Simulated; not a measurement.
## NaScSe2: quadrupole couplings from first principles

```
CELL_PARAMETERS angstrom
1.95955 1.13135 6.90267
-1.95955 1.13135 6.90267
0.00000 -2.26269 6.90267
ATOMIC_POSITIONS crystal
Na 0.00000 0.00000 0.00000
Sc 0.50000 0.50000 0.50000
Se 0.23958 0.23958 0.23958
Se 0.76042 0.76042 0.76042
```

Atoms are numbered in the order listed.

The cell is COD entry 7062019, as deposited and not checked against the literature; nothing was relaxed.

Levels of theory: DFT, PBE, all-electron PAW with datasets made for the crystal, scalar-relativistic; DFT, PBE, PAW with the program's default frozen-core files, scalar-relativistic.

For the crystal-made all-electron datasets (AE datasets): a Γ-centred 7×7×7 k mesh, Fermi–Dirac smearing of 0.02 eV, cutoff 320 eV (chosen by the program for this cell), no spin polarisation. PAW takes a cutoff of 420 eV at this cell. The runs share mesh, smearing and spin set-up.

Vzz is the principal value of largest size of the traceless field-gradient tensor, in 10²¹ V/m², and η = (Vxx − Vyy)/Vzz with |Vzz| ≥ |Vyy| ≥ |Vxx|.

Question: Give the field gradient at each independent site.

Answer: 
| site | site symmetry | Vzz (η), AE datasets | Vzz (η), PAW |
| --- | --- | --- | --- |
| Na1 | -3m | -0.26 (η = 0.00) | -0.25 (η = 0.00) |
| Sc2 | -3m | -0.03 (η = 0.00) | -0.04 (η = 0.00) |
| Se3 | 3m | -0.11 (η = 0.00) | -0.10 (η = 0.00) |

Of two timed runs behind this (inputs of 4 atoms), the shorter took 35 s of wall time and the longer 42 s, on one thread of Arm Neoverse V2. Launch command: `dft run input.yaml --threads 1 --pin off --max-ram 4096MiB --backend cpu --events-out ev --progress --plain --runs-dir out`. The hosts were shared, and the program was a development build.
